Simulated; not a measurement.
TiNbP3O12: do the settings matter for the field gradients?

Cell: a Materials Project structure (computed, not necessarily an observed phase), atoms as given.

Space group R3c:H (No. 161); a = 8.7335, c = 22.1805 Å, γ = 120.00°.

| site | Wyckoff | site symmetry | x | y | z |
| --- | --- | --- | --- | --- | --- |
| Ti | 6a | 3. | 0.0000 | 0.0000 | 0.3586 |
| Nb | 6a | 3. | 0.0000 | 0.0000 | 0.6400 |
| P | 18b | 1 | 0.3879 | 0.3401 | 0.5841 |
| O11 | 18b | 1 | 0.8325 | 0.0294 | 0.3066 |
| O17 | 18b | 1 | 0.1698 | 0.9731 | 0.6938 |
| O23 | 18b | 1 | 0.8034 | 0.8335 | 0.4078 |
| O29 | 18b | 1 | 0.2010 | 0.1725 | 0.5915 |

One atom of each set is listed; the run and its k-mesh use a cell of 34 atoms with edges of 8.95, 8.95, 8.95 Å.

Reference run. Level of theory: DFT, PBE, plane waves and PAW, scalar-relativistic, 420 eV cutoff, Γ-centred 3×3×3 k-points, Fermi–Dirac smearing 0.02 eV.

Question: The input is changed as follows: `kpoints.mp_grid.grid`: [3, 3, 3] → [2, 2, 2]. What happens to V_zz (10²¹ V/m²) and η?

Answer: 

```json
{"site": "Ti", "V_zz reference": "0.76", "η reference": "0.00", "V_zz changed": "0.76", "η changed": "0.00"}
{"site": "Nb", "V_zz reference": "2.53", "η reference": "0.00", "V_zz changed": "2.53", "η changed": "0.00"}
{"site": "P", "V_zz reference": "-2.01", "η reference": "0.26", "V_zz changed": "-2.01", "η changed": "0.26"}
{"site": "O11", "V_zz reference": "10.11", "η reference": "0.04", "V_zz changed": "10.11", "η changed": "0.04"}
{"site": "O17", "V_zz reference": "9.96", "η reference": "0.06", "V_zz changed": "9.96", "η changed": "0.06"}
{"site": "O23", "V_zz reference": "9.86", "η reference": "0.06", "V_zz changed": "9.86", "η changed": "0.06"}
{"site": "O29", "V_zz reference": "9.46", "η reference": "0.08", "V_zz changed": "9.46", "η changed": "0.08"}
```

All printed values agree. SCF iterations: 9 and 9. In the changed run the k-mesh is coarser than the standard one, yet the gradients stay close to the reference.

On the reference run: The largest force is 0.4 eV/Å, so the atoms aren't at the calculated equilibrium and relaxing them would move these values. Without spin–orbit coupling (the program notes it for Nb) the gradients can shift by some per cent, and by up to a factor of two, as the program warns.

Timing: of two timed runs behind this (inputs of 34 atoms), the shorter needed 37 s of wall time and the longer 1.8 min, on one thread of Arm Neoverse V1. Launch command: `dft run input.yaml --threads 1 --pin off --max-ram 2560MiB --backend cpu --events-out ev --progress --plain --runs-dir out`. The hosts were shared, and the program was a development build.
